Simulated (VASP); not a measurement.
Set up this calculation in VASP 6.6.1, as the native input.

```yaml
Task: single point
Functional: PBEsol
Potentials_or_basis: VASP PAW PBE potentials, release 64 (Ag, Br)
Cutoff: 520 eV
k_mesh: 10 × 10 × 10
Occupations: gaussian, width 0.05 eV
Spin: no spin polarisation
Dipole_correction: no
Further_INCAR_settings: ALGO = Fast; EDIFF = 1e-07; NBANDS = 16
```

The structure of AgBr lies in POSCAR:

```
AgBr
1.0
    0.0075614510      2.8173908705      2.8075494400
    2.7889344175      0.0094662440      2.8056446470
    2.7881840445      2.8147357045      0.0102166170
Ag Br
1 1
Direct
    0.4992758268      0.5108487379      0.4834756848
    0.0007241732     -0.0108487379      0.0165243152
```

The cell isn't the ideal one: all atoms moved at random, cell strained at random.

The input as run:

INCAR

```
  PREC = Accurate
  ENCUT = 520
  EDIFF = 1E-7
  ISMEAR = 0
  SIGMA = 0.05
  LREAL = False
  LASPH = True
  NELM = 100
  ALGO = Fast
  ISIF = 2
  LWAVE = False
  LCHARG = False
  GGA = PS
  NBANDS = 16
```

KPOINTS

```
regular mesh
0
Gamma
  10 10 10
```

Potentials or basis: VASP PAW PBE potentials, release 64 (Ag, Br).

Run with:

```console
$ cat potpaw_PBE.64/Ag/POTCAR potpaw_PBE.64/Br/POTCAR > POTCAR
$ mpirun -np 1 vasp_std > vasp.out
```

Results of the run:

```
Pressure               : 2.6 GPa
Largest force          : 0.194 eV/Å
Band gap on the k mesh : 0.48 eV, indirect (least direct gap 2.56 eV)
```

Caveat: the PAW data sets were made with another functional, which shifts forces and pressure a little.

It took 5.9 min on 1 thread of Intel(R) Xeon(R) Platinum 8259CL CPU @ 2.50GHz (Skylake/Cascade Lake), with other jobs on the host, peak memory 0.47 GiB.
